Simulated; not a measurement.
A relaxation computed with an electronic-structure code, from input to last step.

```yaml
crystal:
  lattice:
    - [4.0818402619, 0.0, 0.0]
    - [-2.0409201309, 3.534977361, 0.0]
    - [0.0, 0.0, 6.6247323867]
  atoms:
    - { symbol: Li, position: [0.0, 0.0, 0.1527531796] }
    - { symbol: Li, position: [0.0, 0.0, 0.6527531796] }
    - { symbol: Be, position: [0.3333333333, 0.6666666667, 0.0070987696] }
    - { symbol: Be, position: [0.6666666667, 0.3333333333, 0.5070987696] }
    - { symbol: Sb, position: [0.3333333333, 0.6666666667, 0.3901480507] }
    - { symbol: Sb, position: [0.6666666667, 0.3333333333, 0.8901480507] }
basis:
  ecutwfc: 420
kpoints:
  mp_grid: { grid: [9, 9, 4] }
hamiltonian:
  xc: pbe
scf:
  occupations: { method: gaussian, width: 0.02 }
output:
  forces: true
  stress: true
  eigenvalues: true
relax:
  adjacent_minimum: "off"
  f_tol: 0.01
  max_steps: 30
  cell: { stress_tol: 0.1, fix: [volume] }
```

```bash
dft run input.yaml --threads 1 --pin off --max-ram 2560MiB --backend cpu --events-out ev --progress --plain --runs-dir out
```

Method: DFT PBE, scalar-relativistic, plane waves, PAW.

The volume is held at 0.94 times that of the relaxed cell.

Of 4 frames 3 are shown, positions in Å and forces in eV/Å; the SCF threshold varies from step to step. Steps run on the plane waves of an earlier cell, with a Pulay correction in the pressure. The basis is chosen afresh for the last frame, the zero of the energies, and at times for earlier ones too; energy and pressure step there, also at an unchanged geometry. The mark taken_back stands on steps that the optimiser undid.

```xyz
6
Lattice="4.0818 0.0000 0.0000 -2.0409 3.5350 0.0000 0.0000 0.0000 6.6247" Properties=species:S:1:pos:R:3:forces:R:3 pbc="T T T" step=1 free_energy_over_end_meV_per_atom=0.01 pressure_GPa=3.97
Li    0.0000    0.0000    1.0119    0.0000    0.0000    0.0025
Li    0.0000    0.0000    4.3243    0.0000    0.0000    0.0025
Be    0.0000    2.3567    0.0470    0.0000    0.0000    0.0026
Be    2.0409    1.1783    3.3594    0.0000    0.0000    0.0026
Sb    0.0000    2.3567    2.5846    0.0000    0.0000   -0.0051
Sb    2.0409    1.1783    5.8970    0.0000    0.0000   -0.0051
6
Lattice="4.0863 0.0000 0.0000 -2.0431 3.5388 0.0000 0.0000 0.0000 6.6103" Properties=species:S:1:pos:R:3:forces:R:3 pbc="T T T" step=2 free_energy_over_end_meV_per_atom=0.01 pressure_GPa=3.96 taken_back
Li    0.0000    0.0000    1.0110    0.0000    0.0000    0.0018
Li    0.0000    0.0000    4.3161    0.0000    0.0000    0.0018
Be    0.0000    2.3592    0.0451    0.0000    0.0000    0.0085
Be    2.0431    1.1796    3.3503    0.0000    0.0000    0.0085
Sb    0.0000    2.3592    2.5796    0.0000    0.0000   -0.0103
Sb    2.0431    1.1796    5.8848    0.0000    0.0000   -0.0103
6
Lattice="4.0840 0.0000 0.0000 -2.0420 3.5369 0.0000 0.0000 0.0000 6.6176" Properties=species:S:1:pos:R:3:forces:R:3 pbc="T T T" step=4 free_energy_over_end_meV_per_atom=0.00 pressure_GPa=3.96
Li    0.0000    0.0000    1.0122    0.0000    0.0000   -0.0001
Li    0.0000    0.0000    4.3210    0.0000    0.0000   -0.0001
Be    0.0000    2.3579    0.0460    0.0000    0.0000    0.0020
Be    2.0420    1.1790    3.3549    0.0000    0.0000    0.0020
Sb    0.0000    2.3579    2.5814    0.0000    0.0000   -0.0019
Sb    2.0420    1.1790    5.8902    0.0000    0.0000   -0.0019
```

The PBE fixed-volume relaxation behind this (6 atoms in its input) took 78 s (wall time) on one thread (processor not recorded). The program was a development build.
